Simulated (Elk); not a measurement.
## Eigenvalues along a path: LaMg₃, speed of light × 1.15

```xyz
4
Lattice="0.0000 3.7465 3.7465 3.7465 0.0000 3.7465 3.7465 3.7465 0.0000" Properties=species:S:1:pos:R:3 pbc="T T T"
La    0.0000    0.0000    0.0000
Mg    3.7465    3.7465    3.7465
Mg    1.8733    1.8733    1.8733
Mg    5.6197    5.6197    5.6197
```

The cell is entry 1522791 of the Crystallography Open Database, unrelaxed.

Level of theory: DFT with PBEsol, scalar-relativistic, in Elk 11.2.3 (with local patches); a Γ-centred 6×6×6 k mesh, Fermi–Dirac smearing of 0.054 eV, R·Kmax = 7.5, lmax = 8, sphere radii La 3.08, Mg 2.42 bohr, no spin polarisation. all-electron APW+lo with Dirac cores.

This run: speed of light scaled by 1.15.

The speed of light is scaled for the sake of the experiment; factors under 1 make relativity stronger than in nature.

Spin–orbit coupling is left out of the bands (the Dirac cores keep it), which matters for the heavy atoms. Elk's basis wasn't converged run by run.

Path points, in fractions of the reciprocal vectors: Γ (0.000, 0.000, 0.000), X (0.500, 0.000, 0.500), U (0.625, 0.250, 0.625), K (0.375, 0.375, 0.750), L (0.500, 0.500, 0.500), W (0.500, 0.250, 0.750). The distance column jumps between branches of the path. Levels in eV from the Fermi level; bands 14 to 37, counted from the lowest band of the run. The gap is zero.

```
# k(1/Å) point b14 b15 b16 b17 b18 b19 b20 b21 b22 b23 b24 b25 b26 b27 b28 b29 b30 b31 b32 b33 b34 b35 b36 b37
0.000 Γ -16.39 -16.39 -16.39 -5.70 -0.84 -0.84 -0.84 0.58 0.75 0.75 0.86 0.86 0.86 1.29 1.29 1.29 2.63 2.63 2.63 2.93 4.39 6.13 6.13 6.13
0.120 - -16.39 -16.39 -16.39 -5.63 -0.98 -0.83 -0.83 0.30 0.68 0.77 0.89 0.89 1.07 1.29 1.29 1.30 2.67 2.67 2.67 3.06 4.72 5.71 5.71 5.76
0.240 - -16.40 -16.40 -16.40 -5.43 -1.29 -0.81 -0.81 -0.32 0.85 0.86 0.97 0.97 1.18 1.30 1.30 1.32 2.77 2.78 2.78 3.45 4.91 5.10 5.10 5.64
0.359 - -16.42 -16.40 -16.40 -5.11 -1.63 -0.96 -0.74 -0.74 0.95 1.01 1.06 1.06 1.22 1.31 1.31 1.38 2.77 2.81 2.81 4.07 4.20 4.72 4.72 6.74
0.479 - -16.44 -16.41 -16.41 -4.69 -1.92 -1.54 -0.63 -0.63 1.04 1.09 1.13 1.13 1.24 1.32 1.32 1.47 2.34 2.59 2.59 4.03 4.83 4.83 4.83 7.48
0.599 - -16.45 -16.41 -16.41 -4.21 -2.14 -2.03 -0.49 -0.49 1.09 1.14 1.18 1.18 1.25 1.34 1.34 1.61 1.68 2.19 2.19 4.27 5.37 5.37 5.64 6.93
0.719 - -16.46 -16.42 -16.42 -3.73 -2.45 -2.27 -0.35 -0.35 1.12 1.16 1.17 1.21 1.21 1.25 1.39 1.39 1.73 1.81 1.81 4.56 6.14 6.14 6.30 6.56
0.839 X -16.46 -16.42 -16.42 -3.47 -2.68 -2.32 -0.29 -0.29 0.97 1.12 1.17 1.22 1.22 1.25 1.47 1.47 1.60 1.60 1.78 4.70 6.42 6.55 6.78 6.78
0.937 - -16.46 -16.42 -16.42 -3.43 -2.67 -2.35 -0.43 -0.33 1.10 1.13 1.17 1.22 1.22 1.25 1.42 1.52 1.57 1.63 1.91 4.68 6.14 6.33 6.45 7.21
1.036 - -16.46 -16.43 -16.41 -3.32 -2.65 -2.47 -0.61 -0.42 1.02 1.17 1.21 1.23 1.24 1.29 1.37 1.50 1.72 1.78 2.20 4.62 5.88 5.90 5.92 7.57
1.135 U -16.45 -16.43 -16.41 -3.19 -2.71 -2.62 -0.57 -0.53 0.85 1.16 1.20 1.23 1.24 1.32 1.33 1.42 1.86 2.09 2.57 4.41 5.36 5.69 5.76 7.52
1.649 K -16.45 -16.43 -16.41 -3.19 -2.71 -2.62 -0.57 -0.53 0.85 1.16 1.20 1.23 1.24 1.32 1.33 1.42 1.86 2.09 2.57 4.41 5.36 5.69 5.76 7.52
1.760 - -16.44 -16.44 -16.41 -3.38 -2.69 -2.54 -0.62 -0.25 0.58 1.13 1.19 1.22 1.25 1.31 1.34 1.37 2.08 2.20 3.03 3.95 4.83 5.77 5.88 7.20
1.871 - -16.45 -16.43 -16.40 -3.87 -2.41 -2.35 -0.64 0.25 0.27 1.09 1.15 1.21 1.25 1.30 1.34 1.36 2.01 2.33 3.52 3.53 4.42 5.89 6.38 6.58
1.982 - -16.44 -16.42 -16.40 -4.37 -2.23 -1.95 -0.59 -0.04 0.70 1.03 1.11 1.18 1.25 1.30 1.32 1.47 1.73 2.57 3.24 4.02 4.16 5.82 6.10 6.38
2.093 - -16.43 -16.41 -16.40 -4.81 -1.97 -1.52 -0.45 -0.31 0.68 0.96 1.12 1.15 1.25 1.30 1.31 1.44 1.96 2.72 3.24 4.06 4.36 5.16 5.46 6.37
2.204 - -16.42 -16.40 -16.39 -5.19 -1.66 -1.13 -0.54 -0.22 0.49 0.88 1.08 1.10 1.22 1.30 1.30 1.36 2.25 2.75 3.73 3.89 3.96 5.02 5.27 6.27
2.316 - -16.41 -16.39 -16.39 -5.47 -1.31 -0.90 -0.71 0.09 0.45 0.79 0.98 1.05 1.17 1.30 1.30 1.32 2.39 2.71 3.31 3.42 4.58 5.27 5.45 5.67
2.427 - -16.39 -16.39 -16.39 -5.64 -0.99 -0.84 -0.81 0.45 0.60 0.66 0.89 0.95 1.05 1.29 1.30 1.30 2.54 2.66 2.82 3.05 4.66 5.60 5.77 6.00
2.538 Γ -16.39 -16.39 -16.39 -5.70 -0.84 -0.84 -0.84 0.58 0.75 0.75 0.86 0.86 0.86 1.29 1.29 1.29 2.63 2.63 2.63 2.93 4.39 6.13 6.13 6.13
2.659 - -16.40 -16.39 -16.39 -5.63 -1.03 -0.81 -0.81 0.51 0.51 0.67 0.84 1.04 1.04 1.29 1.30 1.30 2.46 2.79 2.79 3.07 4.70 5.50 5.86 5.86
2.780 - -16.41 -16.39 -16.39 -5.42 -1.45 -0.77 -0.77 0.29 0.29 0.65 0.94 1.16 1.16 1.29 1.31 1.31 2.18 3.21 3.21 3.48 4.45 5.30 5.30 5.57
2.901 - -16.43 -16.40 -16.40 -5.10 -1.95 -0.78 -0.78 0.28 0.28 0.52 1.06 1.21 1.21 1.30 1.33 1.33 1.94 3.43 3.63 3.63 4.33 4.81 4.81 6.48
3.022 - -16.45 -16.40 -16.40 -4.67 -2.48 -0.87 -0.87 0.44 0.49 0.49 1.14 1.23 1.23 1.30 1.36 1.36 1.72 2.78 3.42 3.42 5.02 5.02 5.20 7.38
3.143 - -16.46 -16.40 -16.40 -4.17 -3.03 -0.96 -0.96 0.44 0.78 0.78 1.17 1.25 1.25 1.30 1.40 1.40 1.47 2.42 2.90 2.90 5.63 5.63 6.23 7.29
3.264 L -16.47 -16.40 -16.40 -3.74 -3.47 -0.99 -0.99 0.46 0.91 0.91 1.18 1.25 1.25 1.30 1.34 1.46 1.46 2.31 2.63 2.63 5.98 5.98 7.11 7.11
3.363 - -16.47 -16.40 -16.40 -3.69 -3.46 -1.15 -0.96 0.59 0.77 0.89 1.18 1.25 1.25 1.30 1.34 1.45 1.46 2.41 2.68 2.72 5.88 5.91 6.87 7.15
3.462 - -16.46 -16.41 -16.40 -3.55 -3.42 -1.49 -0.90 0.44 0.74 0.89 1.19 1.24 1.25 1.30 1.34 1.47 1.48 2.71 2.79 2.82 5.67 5.70 6.58 7.05
3.561 - -16.46 -16.42 -16.41 -3.35 -3.32 -1.85 -0.90 0.18 0.70 1.03 1.19 1.24 1.25 1.30 1.34 1.49 1.50 2.72 2.90 3.21 5.44 5.62 6.45 6.75
3.659 - -16.45 -16.43 -16.41 -3.25 -3.03 -2.19 -1.11 0.21 0.64 1.12 1.19 1.23 1.24 1.31 1.34 1.50 1.54 2.36 3.00 3.83 5.36 5.69 6.36 6.37
3.758 - -16.44 -16.44 -16.42 -3.13 -2.73 -2.45 -1.43 0.43 0.60 1.16 1.21 1.23 1.24 1.32 1.37 1.51 1.56 1.90 3.04 4.47 5.37 5.66 6.21 6.30
3.857 W -16.44 -16.44 -16.42 -3.07 -2.56 -2.56 -1.61 0.58 0.58 1.17 1.23 1.23 1.23 1.32 1.49 1.51 1.51 1.61 3.06 4.87 5.39 5.39 6.28 6.37
3.962 - -16.45 -16.43 -16.42 -3.15 -2.62 -2.49 -1.44 0.28 0.84 1.17 1.22 1.22 1.23 1.32 1.48 1.49 1.54 1.61 2.87 4.77 5.39 5.59 6.41 6.57
4.067 - -16.46 -16.42 -16.42 -3.31 -2.65 -2.41 -1.03 0.00 1.01 1.17 1.22 1.22 1.24 1.29 1.44 1.48 1.57 1.61 2.40 4.69 5.61 5.92 6.54 7.09
4.171 - -16.46 -16.42 -16.42 -3.43 -2.67 -2.35 -0.56 -0.21 1.10 1.13 1.17 1.22 1.22 1.25 1.45 1.47 1.60 1.60 1.95 4.69 6.05 6.32 6.70 6.99
4.276 X -16.46 -16.42 -16.42 -3.47 -2.68 -2.32 -0.29 -0.29 0.97 1.12 1.17 1.22 1.22 1.25 1.47 1.47 1.60 1.60 1.78 4.70 6.42 6.55 6.78 6.78
```

Time and hardware: the Elk run behind this (4 atoms in its input) needed 67 s (wall time) on one thread of Intel Xeon Platinum 8259CL (Skylake/Cascade Lake). Launch command: `OMP_NUM_THREADS=1 elk`. The host was shared, so the time is rough.
